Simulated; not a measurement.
PaCl5

Level of theory: DFT, r²SCAN, scalar-relativistic, no spin polarisation; plane waves to 500 eV with PAW datasets, Γ-centred 4×4×4 mesh, 0.05 eV Gaussian smearing; PAW files: the program's generated set soft_2.

```
CELL_PARAMETERS angstrom
4.13261 -5.88212 -0.01108
4.13261 5.88212 -0.01108
-2.32373 0.00000 8.13147
ATOMIC_POSITIONS crystal
Pa 0.93012 0.06988 0.25000
Pa 0.06988 0.93012 0.75000
Cl 0.71720 0.28280 0.25000
Cl 0.28280 0.71720 0.75000
Cl 0.25065 0.37447 0.33536
Cl 0.62553 0.74935 0.16464
Cl 0.74935 0.62553 0.66464
Cl 0.37447 0.25065 0.83536
Cl 0.87353 0.12525 0.56438
Cl 0.87475 0.12647 0.93562
Cl 0.12647 0.87475 0.43562
Cl 0.12525 0.87353 0.06438
```

The chain of runs began from a cell as deposited in COD, expanded in volume.

At this volume the pressure is -0.07 GPa.

Path: Γ–Y–M–A–Γ | L2–Γ–V2, with Γ = (0.000, 0.000, 0.000), Y = (-0.500, 0.500, 0.000), M = (-0.500, 0.500, 0.500), A = (0.000, 0.000, 0.500), L2 = (-0.500, 0.000, 0.500), V2 = (-0.500, 0.000, 0.000) in reciprocal vectors of the calculation's cell.

Task: Is it a metal or an insulator, and if it has a gap, where are the band edges on this path?

Result: An insulator with a gap of 2.69 eV on the path, the valence band topping at L2 and the conduction band bottoming at Y; the smallest direct gap is 2.70 eV.

Bands as a text map, energy in eV from the Fermi level (dashes), each leg drawn with the same width:
```
  2.86 |                                                              
  2.57 |**************                       ****        *****        
  2.29 |**************************************************************
  2.00 |**************************************************************
  1.71 |**************************************************************
  1.43 |**************************************************************
  1.14 |                                                              
  0.86 |                                                              
  0.57 |                                                              
  0.29 |                                                              
  0.00 |--------------------------------------------------------------
 -0.29 |                                                              
 -0.57 |                                                              
 -0.86 |                                                              
 -1.14 |                                                              
 -1.43 |**************************************************************
 -1.71 |**************************************************************
 -2.00 |**************************************************************
 -2.29 |**************************************************************
 -2.57 |***********************      *********************************
 -2.86 |*****  *******************************************************
 -3.14 |  ******************        *******      *****        ********
 -3.43 |**************************************************************
 -3.71 |**************************************************************
 -4.00 |***************************************** *************       
 -4.29 |************** ********************* ********** **************
 -4.57 |******************               ********   ******************
 -4.86 |                                                              
        Γ         Y         M         A         ΓL         Γ         V
```

Within 0.6 eV of the edges the projected states are 93 % Cl 3p at the top of the valence band and 91 % Pa 5f at the bottom of the conduction band. Crossing the gap moves an electron from the anion's filled p shell to the metal's empty orbitals, as in ionic insulators.

These numbers lack spin–orbit coupling. The structure is built of weakly bound chains, and this functional has no dispersion term, so their spacing and all that hangs on it (volume, the soft elastic constants, low modes, dielectric constants) are poorly given. The relaxed cell is 8 % larger in volume than the cell of this structure in the Crystallography Open Database (30.38 Å³/atom, 1967).

Timing: the r2SCAN single point behind this (12 atoms in its input) took 36 s (wall time) on 8 threads (processor not recorded). The program was a development build.
